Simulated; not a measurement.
# LuH2 (Fm-3m): notebook, part 2 of 2

## Step 4: Elastic constants, PBEsol

input.yaml

```yaml
crystal:
  lattice:
    - [0.0, 2.5165, 2.5165]
    - [2.5165, 0.0, 2.5165]
    - [2.5165, 2.5165, 0.0]
  atoms:
    - { symbol: Lu, position: [0.0, 0.0, 0.0] }
    - { symbol: H, position: [0.75, 0.75, 0.75] }
    - { symbol: H, position: [0.25, 0.25, 0.25] }
kpoints:
  mp_grid: { grid: [7, 7, 7] }
scf:
  occupations: { method: fermi_dirac, width: 0.05 }
hamiltonian:
  xc: pbesol
  pseudopotentials: { kind: all_electron, lapw: { basis_error: 0.002 } }
output:
  forces: true
  stress: true
elastic:
  mode: clamped_ion
  stencil: two_point
```

Potentials or basis: all-electron LAPW, scalar-relativistic.

Launch:

```sh
dft run input.yaml --threads 2 --pin off --max-ram 8192MiB --backend cpu --events-out ev --progress --plain --runs-dir out
```

The log of the run:

```text
Warning: RAYON_NUM_THREADS=2 ignored (pool sized by the plan → 2); use --threads N
LAPW: plane waves up to 8.104 Å⁻¹, error target 2.0e-3 eV per atom; small_component_spin mean_spin; H in spheres of 0.669 Å, 1 of its electrons in bands, Dirac shells []; Lu in spheres of 1.445 Å, 41 of its electrons in bands, Dirac shells [] (how accurate: hamiltonian.pseudopotentials.lapw.basis_error, Limitations)
Engine: dft, aarch64-unknown-linux-gnu
Pseudopotentials: kind: all_electron
Pseudopotential: Lu, LAPW, valence charge 41, lapw/all_electron/scalar/gaussian/Lu, Koelling and Harmon's equation, gaussian nucleus
Pseudopotential: H, LAPW, valence charge 1, lapw/all_electron/scalar/gaussian/H, Koelling and Harmon's equation, gaussian nucleus
Functional definition: PBEsol
  exchange = pbesol_x
  correlation = pbesol_c
Crystal: 3 atoms, lattice volume = 31.873 Å³
Basis set: ecut = 250.24162128319895 eV, 283 PW (Γ), exchange–correlation at level 2
Bands: 26, of which v1, the nominal top of the filled ones, is band 22 counted from 1 (21 counted from 0)
Symmetry: 48 space group operations
Space group: Fm-3m (ITA 225), of the structure as read, at distance tolerance 3.2e-5 Å
k-points: 20 of 343
Non-local potential: Lu, projectors of the file, none
Non-local potential: H, projectors of the file, none
Initial density: superposition of atomic densities (chi_scale 0.1, normalization cell, long waves kept (reshape's long-wave potential 0.00 eV rms))
Initial wavefunctions: plane waves of lowest kinetic energy (no species holds an atomic orbital)
Functional: x = pbesol(κ = 0.804, μ = 0.12345679012345678), c = pbesol(β = 0.046)
iter 1 solved again at ethr=2.94e-3 eV; its pass at ethr=1.00e-1 eV (dr2=1.26e0 eV) is discarded
SCF iter   1: F=—  HF=-396156.320001 eV  |F-HF|=—  |Δ(HF+E_count)|=         —  Δρ=6.19e-2  dr2=1.26e0  ethr=2.94e-3  ⟨swp⟩=2.0  Hψ=3160  notcnv=0
preconditioner: auto → none  [insulator: Δε(μ)=0.597 eV  Ē_g=13.514 eV  σ=0.050 eV  W_gap=0.88  n_scr=14 (ndim 8)  ℏωp=32.9 eV  f_vac=0.000  D(μ)=0.27/eV (n_scr^D=0)  ε∞_Penn≈6.9]
iter 2 solved again at ethr=1.72e-4 eV; its pass at ethr=2.94e-3 eV (dr2=7.38e-2 eV) is discarded
SCF iter   2: F=—  HF=-396155.748080 eV  |F-HF|=—  |Δ(HF+E_count)|=   5.72e-1  Δρ=1.51e-2  dr2=7.38e-2  ethr=1.72e-4  ⟨swp⟩=2.0  Hψ=2719  notcnv=0
SCF iter   3: F=—  HF=-396155.675342 eV  |F-HF|=—  |Δ(HF+E_count)|=   7.27e-2  Δρ=7.38e-3  dr2=1.94e-2  ethr=1.72e-4  ⟨swp⟩=3.0  Hψ=1675  notcnv=0
SCF iter   4: F=—  HF=-396155.602897 eV  |F-HF|=—  |Δ(HF+E_count)|=   7.24e-2  Δρ=1.13e-3  dr2=2.99e-4  ethr=4.52e-5  ⟨swp⟩=3.0  Hψ=1662  notcnv=0
SCF iter   5: F=—  HF=-396155.602788 eV  |F-HF|=—  |Δ(HF+E_count)|=   1.09e-4  Δρ=3.15e-4  dr2=3.28e-5  ethr=6.96e-7  ⟨swp⟩=2.9  Hψ=1566  notcnv=0
SCF iter   6: F=—  HF=-396155.602795 eV  |F-HF|=—  |Δ(HF+E_count)|=   6.52e-6  Δρ=5.91e-5  dr2=1.02e-6  ethr=7.63e-8  ⟨swp⟩=2.5  Hψ=1557  notcnv=0
SCF iter   7: F=—  HF=-396155.602792 eV  |F-HF|=—  |Δ(HF+E_count)|=   2.51e-6  Δρ=1.01e-5  dr2=2.89e-8  ethr=2.38e-9  ⟨swp⟩=3.0  Hψ=1615  notcnv=0
SCF iter   8: F=—  HF=-396155.602792 eV  |F-HF|=—  |Δ(HF+E_count)|=   8.71e-8  Δρ=9.50e-7  dr2=2.50e-10  ethr=6.71e-11  ⟨swp⟩=3.0  Hψ=1623  notcnv=0
SCF iter   9: F=—  HF=-396155.602792 eV  |F-HF|=—  |Δ(HF+E_count)|=   1.57e-9  Δρ=5.28e-8  dr2=7.84e-13  ethr=5.86e-12 (applied; sched 1.00e-12)  ⟨swp⟩=2.0  Hψ=1549  notcnv=0
SCF iter  10: F=-396155.602792 eV  HF=-396155.602792 eV  |F-HF|=4.66e-10  |Δ(HF+E_count)|=  5.82e-10  Δρ=2.34e-9  dr2=1.12e-15  ethr=5.86e-12 (applied; sched 1.00e-12)  ⟨swp⟩=2.0  Hψ=1548  notcnv=0
SCF 1 converged in 10 iterations: F = -396155.602792 eV  dr2 = 1.12e-15
Crystal: 3 atoms, lattice volume = 31.809 Å³
Basis set: ecut = 250.57583386115965 eV, 283 PW (Γ), exchange–correlation at level 2
Symmetry: 16 space group operations
k-points: 40 of 343
Initial density: handed on by an earlier stage of this run
Initial wavefunctions: plane waves of lowest kinetic energy (no species holds an atomic orbital; no wavefunctions were taken with the density)
iter 1 solved again at ethr=4.27e-9 eV; its pass at ethr=1.00e-1 eV (dr2=1.83e-6 eV) is discarded
SCF iter   1: F=—  HF=-396155.604370 eV  |F-HF|=—  |Δ(HF+E_count)|=         —  Δρ=5.27e-5  dr2=8.00e-7  ethr=4.27e-9  ⟨swp⟩=6.0  Hψ=9246  notcnv=0
preconditioner: auto → none  [insulator: Δε(μ)=0.612 eV  Ē_g=14.305 eV  σ=0.050 eV  W_gap=0.88  n_scr=14 (ndim 8)  ℏωp=32.9 eV  f_vac=0.000  D(μ)=0.27/eV (n_scr^D=0)  ε∞_Penn≈6.3]
[... 45 lines left out ...]
SCF converged after 10 iterations
Free energy (F): -396155.602792 eV
Harris-Foulkes:  -396155.602792 eV  (|F-HF|=4.66e-10)
Internal energy: -396155.599988 eV  (E = F + TS)
E sigma→0 (E₀):  -396155.601390 eV
Entropy (-TS):   -0.002805 eV (-0.935 meV/atom)
Fermi energy:    14.160262 eV
--- Per-component energies (eV) ---
  E_band       = -3730.363711
  E_kinetic    = 439366.066782
  E_xc         = -8107.162740
  E_electrostatic = -827414.504030  (all electrons and nuclei)
  E_smearing   = -0.002805  (= −TS)
  E_closure    = 0.000000  (closes the sum)
  E_atoms      = -396141.700105  (free atoms, spherical and without spin; not in F)
  Σ components = -396155.602792   (vs F -396155.602792, Δ=0.00e0)
  Basis errors (estimates in eV, not in F): energy 8.5e-4 per atom: plane waves 7.6e-4 (4.8e-4 summed), levels above the bands 1.2e-61, relativity 2.8e-8, radial functions 8.8e-5, core shells 4.1e-8; eigenvalues (radial functions only) 8.6e-6; not estimated: angular momenta, meshes, grids; target (lapw.basis_error) 2.0e-3; muffin-tin radii H 0.669 Å, Lu 1.445 Å
--- Forces (eV/Å), atoms counted from 1 ---
  atom   1  Lu     0.00000000    -0.00000000     0.00000000
  atom   2  H     -0.00000000    -0.00000000    -0.00000000
  atom   3  H     -0.00000000     0.00000000     0.00000000
  max |Σ_I F_I| component: 5.78e-19 eV/Å
--- Stress (GPa, compression-positive) ---
       -4.110903      -0.000000      -0.000000
       -0.000000      -4.110903       0.000000
       -0.000000       0.000000      -4.110903
  P = ⅓ Tr σ = -4.1109 GPa (-41.109 kbar)
--- Band table (eV; the first three rows and the last of 20) ---
  k-point 0: bands = ["-338.1997", "-338.1997", "-338.1997", "-172.3979", "-172.3979", "-172.3979", "-172.3948", "-172.3948", "-41.7995", "-12.3298", "-12.3298", "-12.3298", "5.0174", "9.0904", "9.3932", "9.3932", "9.3932", "9.4623", "9.4623", "9.4623", "13.8816", "15.6844", "15.6844", "15.6844", "18.5158", "18.5158"]
  k-point 1: bands = ["-338.1997", "-338.1997", "-338.1997", "-172.3979", "-172.3979", "-172.3979", "-172.3948", "-172.3948", "-41.7955", "-12.4166", "-12.3404", "-12.3404", "5.4800", "9.0884", "9.3906", "9.4009", "9.4009", "9.4478", "9.4478", "9.4628", "12.3777", "15.9190", "15.9190", "17.6985", "18.2660", "18.2660"]
  k-point 2: bands = ["-338.1997", "-338.1997", "-338.1997", "-172.3979", "-172.3979", "-172.3979", "-172.3948", "-172.3948", "-41.7863", "-12.6051", "-12.3643", "-12.3643", "6.6116", "9.0887", "9.3934", "9.4070", "9.4070", "9.4307", "9.4307", "9.4639", "10.9830", "16.0546", "16.0546", "18.5374", "18.5374", "19.4873"]
  k-point 19: bands = ["-338.1997", "-338.1997", "-338.1997", "-172.3979", "-172.3979", "-172.3979", "-172.3948", "-172.3948", "-41.7712", "-12.6418", "-12.6072", "-12.4622", "9.0483", "9.1352", "9.3823", "9.3979", "9.4071", "9.4290", "9.4341", "9.6620", "9.9699", "13.2465", "16.4227", "19.6040", "19.6364", "21.4870"]
--- Elastic constants: 2 strain directions × 2 members + reference (group order 48) ---
  dense FFT box of the reference and of every strained cell: 20×20×20
  strains applied: 11, 23; error gains: componentwise 1.00 (the most a stress slope's error grows in a printed constant), spectral 1.73 (1 for all six strains in a standard setting)
  C = ∂σ_k/∂η_j (tension-positive GPa; Voigt order 11 22 33 23 13 12):
       146.269     50.060     50.060      0.000      0.000     -0.000
        50.060    146.269     50.060     -0.000     -0.000      0.000
        50.060     50.060    146.269     -0.000     -0.000      0.000
         0.000     -0.000     -0.000     96.666      0.000     -0.000
         0.000     -0.000     -0.000     -0.000     96.666      0.000
         0.000     -0.000      0.000      0.000     -0.000     96.666
  reference stress σ⁰ (GPa):      4.111      4.111      4.111     -0.000      0.000      0.000
  no Pulay correction (none for the plane-wave cutoff is built on LAPW): the batch's stresses and constants are at fixed plane waves
  C* (energy form; C + prestress term) asymmetry max|C*_kj − C*_jk| = 3.553e-14 GPa — a small one proves nothing (zero by symmetry where the batch's group is 432, −43m or m−3m); a large one is finite-difference/SCF noise where every solve meets its electron count
  moduli (Voigt/Reuss/Hill, GPa): K = 82.13/82.13/82.13   G = 77.24/68.86/73.05   E = 169.04   ν = 0.157
  mechanically stable: yes (min eigenvalue of sym C = 96.21 GPa)
  where every solve meets its electron count the energy-path curvature estimates C_jj along a normal strain and C_jj − ¼(σ⁰_aa + σ⁰_bb) along a shear (ab), closely only under elastic.basis: deformed
  strain η (Voigt 11):  stress-route row diagonal C_11 = 146.27 GPa, energy-path curvature d²(F+E_count)/dδ²/Ω₀ = 146.27 GPa
         δ    σ_11 (GPa)             F (eV)   n_scf  n_hpsi   n_pw
    -2.000e-3       3.8174     -396155.6043696       7   30500    298
     2.000e-3       4.4025     -396155.6010987       7   30461    298
  strain η (Voigt 23):  stress-route row diagonal C_44 = 96.67 GPa, energy-path curvature d²(F+E_count)/dδ²/Ω₀ = 94.61 GPa
         δ    σ_23 (GPa)             F (eV)   n_scf  n_hpsi   n_pw
    -2.000e-3      -0.1933     -396155.6027547       7   47896    298
     2.000e-3       0.1933     -396155.6027547       7   47885    298
```

elastic.tsv:

```text
[... 16 lines left out ...]
6	2.4542915894e-30	-2.4542897561e-30	9.8607613153e-31	3.1554436209e-30	-1.3228299395e-46	9.6665906124e1	9.2644447322e-17	9.2644447322e-17	9.2644447322e-17	3.1554436209e-30	-1.3228299395e-46	9.6665906124e1	nan	nan	nan	nan	nan	nan
```

elastic_members.tsv:

```text
# convention: tension-positive GPa; Voigt order 11 22 33 23 13 12; engineering shear strains; stresses and constants hold the Pulay correction, whose part of sigma0, of c and of each member's stress the lines and columns named pulay_correction_..._gpa give (of c_energy it is that of c and, on the columns of strains 1 to 3, that of sigma0; of a layer's constants it is that of c in the plane, times a tenth of its plane spacing in ang); where a line pulay_correction_withheld stands none holds it
[... 16 lines left out ...]
3	2.0000000000e-3	4.1104353091e0	4.1103603172e0	4.1103603172e0	1.9333184371e-1	-6.2535001942e-16	5.4066720429e-16	-3.9615560275e5	-3.9615560135e5	7	47885	298	nan	nan	0.0000000000e0	nan	nan	nan	nan	nan	nan	nan	0.0000000000e0
```

Run time: 22 s. Hardware: 2 threads of Arm Neoverse V1, shared host; peak memory 0.34 GiB.

Results:

```
Free energy                                 : -396155.6028 eV
Pressure                                    : -4.1 GPa
Band gap on the k mesh                      : none (metal or under the smearing width)
Clamped-ion elastic constants C11, C12, C44 : 146, 50, 97 GPa
Voigt bulk modulus                          : 82 GPa
```

Elastic tensor in Voigt notation (GPa, ions clamped, in the Cartesian axes of the cell as first typed):
```
146  50  50   0   0   0
 50 146  50   0   0   0
 50  50 146   0   0   0
  0   0   0  97   0   0
  0   0   0   0  97   0
  0   0   0   0   0  97
```

Caveat: the k mesh is thin for a metal, which can move the energy by tens of meV per atom; a metal's response needs a denser mesh; the cell is more than 3 GPa from zero pressure, which shifts response properties; elastic constants of metals need much finer meshes, so these are rough.

## Step 5: The runs side by side

```csv
task,potentials or basis,k mesh,cutoff (eV),basis error allowed,gap on the mesh (eV),pressure (GPa)
density of states,all-electron PAW datasets made for the crystal,9 × 9 × 9,360,-,none,-4.0
phonons,"all-electron LAPW, scalar-relativistic",9 × 9 × 9,250,0.002 eV/atom,none,-
elastic constants,"all-electron LAPW, scalar-relativistic",7 × 7 × 7,250,0.002 eV/atom,none,-4.1
```

Alike in all rows: level PBEsol; no spin polarisation; cell as given; smearing fermi-dirac 0.05 eV.

Caveats: a metal's response needs a denser mesh (some runs); the program warned that the printed levels may be off, so bands, gaps and densities of states are rough (some runs); the density of states is complete only up to the lowest level of the last band computed (some runs); the k mesh is thin for a metal, which can move the energy by tens of meV per atom (some runs); the cell is more than 3 GPa from zero pressure, which shifts response properties (some runs); elastic constants of metals need much finer meshes, so these are rough (some runs).

Compare energies only between runs with the same functional and basis.
